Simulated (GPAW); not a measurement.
Write an ASE script for GPAW 26.7.0 that does the following.

- Task: optical spectrum by the Bethe-Salpeter equation
- Functional: PBEsol
- Potentials or basis: PAW data sets generated in the run's folder for this functional
- Cutoff: 600 eV
- Basis: pw
- k mesh: 7 × 7 × 7
- Occupations: fermi-dirac, width 0.001 eV
- Spin: no spin polarisation
- Valence bands: 3
- Conduction bands: 3
- Response ecut: 40 eV
- Maxiter: 150
- Response k mesh: 5 × 5 × 5
- Bse mode: BSE
- Integrate gamma: sphere
- Scissors: 1.83 eV
- Scissors from: G0W0 less DFT direct gap, same cell and functional
- Eta: 0.1 eV
- Direction: 0
- Response bands: 69

The system is BaC2.

```
CELL_PARAMETERS angstrom
-2.20352 2.20352 3.63449
2.20352 -2.20352 3.63449
2.20352 2.20352 -3.63449
ATOMIC_POSITIONS crystal
Ba 0.00000 0.00000 0.00000
C 0.41299 0.41299 0.00000
C 0.58701 0.58701 0.00000
```

The cell comes from a database or a generator and needn't be the stable form of this composition.

One way to write it, as run:

run.py

```python
import numpy as np
from ase import Atoms
from ase.dft.bandgap import bandgap
from ase.io import write
from gpaw import GPAW, PW, setup_paths
from gpaw.response.bse import BSE

setup_paths.insert(0, '.')

atoms = Atoms(['Ba', 'C', 'C'],
              cell=[[-2.203521, 2.203521, 3.634493],
                    [2.203521, -2.203521, 3.634493],
                    [2.203521, 2.203521, -3.634493]],
              scaled_positions=[[0.0, 0.0, 0.0],
                                [0.412992, 0.412992, 0.0],
                                [0.587008, 0.587008, 0.0]],
              pbc=True)

calc = GPAW(mode=PW(600),
            xc='PBEsol',
            kpts={'size': (7, 7, 7), 'gamma': True},
            occupations={'name': 'fermi-dirac', 'width': 0.001},
            nbands=19,
            convergence={'density': 1e-06},
            maxiter=150,
            txt='gpaw.txt')
atoms.calc = calc
energy = atoms.get_potential_energy()
calc.write('gs.gpw')
write('result.traj', atoms)
print(f'Energy: {energy:.6f} eV')
print('Fermi level:', round(calc.get_fermi_level(), 4), 'eV')
print(f'Gap: {bandgap(calc)[0]:.4f} eV, direct: {bandgap(calc, direct=True)[0]:.4f} eV')

dense = calc.fixed_density(kpts={'size': (5, 5, 5), 'gamma': True},
                           nbands=75, convergence={'bands': 69, 'eigenstates': 1e-7},
                           update_fermi_level=True, txt='dense.txt')
dense.write('dense.gpw', mode='all')
gap = bandgap(dense, direct=True)[0]
print(f'Direct gap on the dense mesh: {gap:.4f} eV')

bse = BSE('dense.gpw',
          ecut=40,
          valence_bands=range(6, 9),
          conduction_bands=range(9, 12),
          nbands=69,
          mode='BSE',
          integrate_gamma='sphere',
          direction=0,
          txt='bse.txt',
          eshift=1.83)
bse.get_dielectric_function(w_w=np.linspace(0, 13, 261), eta=0.1, filename='bse.csv', write_eig='eig.dat')
_, energies, weights = np.loadtxt('eig.dat', unpack=True)
bright = energies[weights > 1e-3 * weights.max()]
print(f'Lowest exciton {energies.min():.4f} eV, lowest bright one {bright.min():.4f} eV')
```

Potentials or basis: PAW data sets generated in the run's folder for this functional, pw.

Command:

```console
$ gpaw-setup -x -f PBEsol Ba C
$ OMP_NUM_THREADS=1 python run.py
```

It gave:

* Band gap on the k mesh, mean-field level: 1.58 eV, indirect (least direct gap 2.32 eV)
* Exciton binding energy: 0.82 eV

Caveat: the band lists can cut through equal levels, which moves peak heights; the k mesh is coarse; on so coarse a mesh excitons come out too strongly bound; on this mesh the treatment of q = 0 moves the result by about a tenth of an eV; the long-wavelength limit can be off by a per cent or two; the static dielectric constant lacks the antiresonant part and is too small; spectra need much finer meshes, so this one isn't converged; spin-orbit coupling is left out, which moves the levels of the heavy elements; an odd mesh through Γ misses points on the zone boundary, where band edges often lie.

It took 15 min on 1 thread of Arm Neoverse V1 (shared host), peak memory 0.46 GiB.
